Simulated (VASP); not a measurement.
# SrGa2H2 (P-3m1) in VASP: single point with PBEsol

Aim: the single point of SrGa2H2 with PBEsol.

All numbers are computed with VASP 6.6.1; they aren't measurements. Logs are shortened: lines on timing, memory, paths and dates and some standing lists are left out, and cuts for length are marked.

## (1) The structure

It takes space group P-3m1 (No. 164, trigonal). Conventional cell: a = 4.393 Å, b = 4.393 Å, c = 4.699 Å, α = 90.00°, β = 90.00°, γ = 120.00°. Sr (site symmetry -3m) has 6 H at 2.59 Å as nearest neighbours. Around Ga (site symmetry 3m) lie 1 H at 1.69 Å. H (site symmetry 3m) has 1 Ga at 1.69 Å as nearest neighbours.

## (2) Single point, PBEsol

Input file INCAR:

```
PREC = Accurate
ENCUT = 520
EDIFF = 1E-6
ISMEAR = 0
SIGMA = 0.1
LREAL = F
LASPH = T
NELM = 100
ALGO = Normal
ISIF = 2
LWAVE = F
LCHARG = T
GGA = PS
LELF = T
LVHAR = T
NBANDS = 27
```

Input file KPOINTS:

```
regular mesh
0
Gamma
  6 6 5
```

Input file POSCAR:

```
SrGa2H2
1.0
    4.3932000000      0.0000000000      0.0000000000
   -2.1966000000      3.8046228000      0.0000000000
    0.0000000000      0.0000000000      4.6990000000
Sr Ga H
1 2 2
Direct
    0.0000000000      0.0000000000      0.0000000000
    0.3333333333      0.6666666667      0.4656000000
    0.6666666667      0.3333333333      0.5344000000
    0.3333333333      0.6666666667      0.1067000000
    0.6666666667      0.3333333333      0.8933000000
```

Potentials or basis: VASP PAW PBE potentials, release 64 (Sr_sv, Ga_d, H).

Command:

```
$ cat potpaw_PBE.64/Sr_sv/POTCAR potpaw_PBE.64/Ga_d/POTCAR potpaw_PBE.64/H/POTCAR > POTCAR
$ mpirun -np 1 vasp_std > vasp.out
```

OUTCAR:

```text
PREC = Accurate
   ENCUT = 520
   EDIFF = 1E-6
   ISMEAR = 0
   LREAL = F
   LASPH = T
   NELM = 100
   ISIF = 2
   GGA = PS

 ion  position               nearest neighbor table
   1  0.000  0.000  0.000-   4 2.59   5 2.59   4 2.59   5 2.59   4 2.59   5 2.59   2 3.35   3 3.35
                             3 3.35   2 3.35   2 3.35   3 3.35   2 3.57   3 3.57   2 3.57   3 3.57
   2  0.333  0.667  0.466-   4 1.69   3 2.56   3 2.56   3 2.56   1 3.35   1 3.35   1 3.35   1 3.57
                             1 3.57   1 3.57
   3  0.667  0.333  0.534-   5 1.69   2 2.56   2 2.56   2 2.56   1 3.35   1 3.35   1 3.35   1 3.57
                             1 3.57   1 3.57
   4  0.333  0.667  0.107-   2 1.69   1 2.59   1 2.59   1 2.59
   5  0.667  0.333  0.893-   3 1.69   1 2.59   1 2.59   1 2.59

  LATTYP: Found a hexagonal cell.
 ALAT       =     4.3932000000
 C/A-ratio  =     1.0696075753

  Lattice vectors:

 A1 = (   4.3932000000,   0.0000000000,   0.0000000000)
 A2 = (  -2.1966000000,   3.8046228000,   0.0000000000)
 A3 = (   0.0000000000,   0.0000000000,   4.6990000000)

Analysis of symmetry for initial positions (statically):
=====================================================================
 Subroutine PRICEL returns:
 Original cell was already a primitive cell.

 Routine SETGRP: Setting up the symmetry group for a
 hexagonal supercell.

 Subroutine GETGRP returns: Found 12 space group operations
 (whereof 12 operations were pure point group operations)
 out of a pool of 24 trial point group operations.

The static configuration has the point symmetry D_3d.

Analysis of symmetry for dynamics (positions and initial velocities):
=====================================================================
 Subroutine PRICEL returns:
 Original cell was already a primitive cell.

 Routine SETGRP: Setting up the symmetry group for a
 hexagonal supercell.

 Subroutine GETGRP returns: Found 12 space group operations
 (whereof 12 operations were pure point group operations)
 out of a pool of 24 trial point group operations.

The dynamic configuration has the point symmetry D_3d.

 Subroutine INISYM returns: Found 12 space group operations
 (whereof 12 operations are pure point group operations),
 and found     1 'primitive' translations

----------------------------------------------------------------------------------------

[... 99 lines left out ...]
   LREAL  =      F    real-space projection
   EDIFFG = 0.1E-04   stopping-criterion for IOM
   NSW    =      0    number of steps for IOM
   IBRION =     -1    ionic relax: 0-MD 1-quasi-New 2-CG
   NFREE  =      0    steps in history (QN), initial steepest desc. (CG)
   ISIF   =      2    stress and relaxation
   ISYM   =      2    0-nonsym 1-usesym 2-fastsym
   POTIM  = 0.5000    time-step for ionic-motion
   TEBEG  =    0.0;   TEEND  =   0.0 temperature during run
   PSTRESS=    0.0 pullay stress
   NELECT =      38.0000    total number of electrons
   NUPDOWN=      -1.0000    fix difference up-down
   EMIN   =  10.00;   EMAX   =-10.00  energy-range for DOS
   EFERMI =   0.00;   METHOD = LEGACY
   ISMEAR =     0;   SIGMA  =   0.10  broadening in eV -4-tet -1-fermi 0-gaus
   EFERMI_NEDOS =   21; number of points for ismear=-14 and -15
   IALGO  =     38    algorithm
   IMIX   =      4    mixing-type and parameters
     AMIX     =   0.40;   BMIX     =  1.00
     AMIX_MAG =   1.60;   BMIX_MAG =  1.00
  volume/ion in A,a.u.               =      15.71       106.00
  Fermi-wavevector in a.u.,A,eV,Ry     =   1.285198  2.428672 22.473202  1.651734
  Thomas-Fermi vector in A             =   2.417346
   LORBIT       =      0    0 simple, 1 ext, 2 COOP (PROOUT), +10 PAW based schemes
   GGA     = PS    functional components
   LHFCALC =     F    Hartree Fock is set to
   AEXX    =    0.0000 exact exchange contribution
   IVDW    =     0    specifies the selected vdW correction
   LEPSILON=     F    determine dielectric tensor
   LRPA    =     F    only Hartree local field effects (RPA)
 non-spin polarized calculation
 Gauss-broadening in eV      SIGMA  =   0.10
  energy-cutoff  :      520.00
  volume of cell :       78.54
 maximum number of plane-waves:      2130
 NGX is ok and might be reduce to    36
   NGX = 17   NGY = 17   NGZ = 17

 number of electron      38.0000005 magnetization

 Free energy of the ion-electron system (eV)
  ---------------------------------------------------
  ext. energy  EPLUGINS =         0.00000000
  ---------------------------------------------------
  free energy    TOTEN  =       -17.38103026 eV

  energy without entropy =      -17.37966682  energy(sigma->0) =      -17.38034854

 E-fermi :   4.1731     XC(G=0): -10.0792

 val. band max:        3.8530565655   @ k =   0.5000   0.0000   0.0000
 cond. band min:       4.2123796396   @ k =   0.0000   0.0000   0.0000
 fundamental gap:      0.3593230741
 Fermi energy:         4.1731487354

 k-point     1 :       0.0000    0.0000    0.0000
  band No.  band energies     occupation
      1     -31.6618      2.00000
      2     -13.7437      2.00000
      3     -13.6619      2.00000
      4     -13.6619      2.00000
      5     -10.9785      2.00000
      6     -10.8489      2.00000
[... 709 lines left out ...]
     26       9.5502      0.00000
     27      10.1251      0.00000

 [... further k-points ...]

------------------------ aborting loop because EDIFF is reached ----------------------------------------

  FORCE on cell =-STRESS in cart. coord.  units (eV):
  Direction    XX          YY          ZZ          XY          YZ          ZX
  --------------------------------------------------------------------------------------
  -------------------------------------------------------------------------------------
  Total       -0.9944725     -0.9944725     -0.7323159     -0.0000000     -0.0000000      0.0000000
  in kB      -20.2864160    -20.2864160    -14.9386394     -0.0000000     -0.0000000      0.0000000
  external PRESSURE =     -18.5038238 kB  Pullay stress =       0.0000000 kB

 VOLUME and BASIS-vectors are now :
 -----------------------------------------------------------------------------
  energy-cutoff  :      520.00
  volume of cell :       78.54
      direct lattice vectors                 reciprocal lattice vectors
     4.393200000  0.000000000  0.000000000     0.227624511  0.131419073  0.000000000
    -2.196600000  3.804622800  0.000000000     0.000000000  0.262838145  0.000000000
     0.000000000  0.000000000  4.699000000     0.000000000  0.000000000  0.212811236

 POSITION                                       TOTAL-FORCE (eV/Angst)
 -----------------------------------------------------------------------------------
      0.00000      0.00000      0.00000        -0.000000      0.000000      0.000000
     -0.00000      2.53642      2.18785         0.000000      0.000000      0.058681
      2.19660      1.26821      2.51115        -0.000000     -0.000000     -0.058681
     -0.00000      2.53642      0.50138         0.000000     -0.000000     -0.097112
      2.19660      1.26821      4.19762        -0.000000      0.000000      0.097112
 -----------------------------------------------------------------------------------
    total drift:                                0.000000     -0.000000      0.000000

  FREE ENERGIE OF THE ION-ELECTRON SYSTEM (eV)
  ---------------------------------------------------
  free  energy   TOTEN  =       -17.3810302637 eV

  energy  without entropy=      -17.3796668239  energy(sigma->0) =      -17.38034854
```

stdout:

```text
POSCAR found type information on POSCAR SrGaH
 POSCAR found :  3 types and       5 ions
 scaLAPACK will be used
 -----------------------------------------------------------------------------
|                                                                             |
|                                                                             |
|     You enforced a specific xc type in the INCAR file but a different       |
|     I HOPE YOU KNOW WHAT YOU ARE DOING!                                     |
|                                                                             |
 -----------------------------------------------------------------------------

 LDA part: xc-table for (Slater+PW92), standard interpolation
 POSCAR, INCAR and KPOINTS ok, starting setup
 FFT: planning ... GRIDC
 FFT: planning ... GRID_SOFT
 FFT: planning ... GRID
 WAVECAR not read
 entering main loop
```

It took 39 s on 1 thread of Intel Xeon Platinum 8559C (Emerald Rapids), shared host; peak memory 0.24 GiB.

Results:

* Free energy: -17.3810 eV
* Pressure: -1.9 GPa
* Largest force: 0.097 eV/Å
* Band gap on the k mesh: none (metal or under the smearing width)

Forces on the atoms (eV/Å):
```
Sr   0.000  0.000  0.000
Ga   0.000  0.000  0.059
Ga   0.000  0.000 -0.059
H    0.000  0.000 -0.097
H    0.000  0.000  0.097
```

Stress tensor (GPa, compression positive):
```
-2.03  0.00  0.00
 0.00 -2.03  0.00
 0.00  0.00 -1.49
```

Levels at points of the mesh, in eV from the Fermi level:
```
           k point  band 15  band 16  band 17  band 18  band 19  band 20  band 21  band 22  band 23  band 24
(0.00, 0.00, 0.00)   -10.17    -4.86    -3.64    -0.72    -0.72     0.04     3.40     3.40     3.65     3.89
(0.50, 0.00, 0.00)    -8.15    -7.36    -3.31    -2.21    -1.39    -0.32     1.53     2.37     3.05     4.38
```

Caveat: the PAW data sets were made with another functional, which shifts forces and pressure a little.
